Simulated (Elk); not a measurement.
# CaSe in Elk: the effect of functional

The system is CaSe.

```xyz
2
Lattice="0.0000 2.9560 2.9560 2.9560 0.0000 2.9560 2.9560 2.9560 0.0000" Properties=species:S:1:pos:R:3 pbc="T T T"
Se    2.9560    2.9560    2.9560
Ca    0.0000    0.0000    0.0000
```

Alike in all runs:

* Program: Elk 11.2.3 (patched build)
* Task: band structure
* Potentials or basis: APW+lo
* rgkmax: 8
* k mesh: 8 × 8 × 8
* Occupations: fermi-dirac, width 0.05 eV
* Spin: no spin polarisation

```tsv
functional	gap on the mesh (eV)
PBEsol	1.93
LDA	1.88
TB-mBJ	?
```

Problem. What does the run with functional TB-mBJ give?

Solution. gap on the mesh 2.82 eV.

Caveats: this is a model potential without an energy functional, so only levels have meaning (some runs).

Run times: 3 timed runs behind this (inputs of 2 atoms) took 7 to 31 s of wall time each, on 4 threads of AMD EPYC 7R43 (Zen 3). The hosts were shared with other jobs.
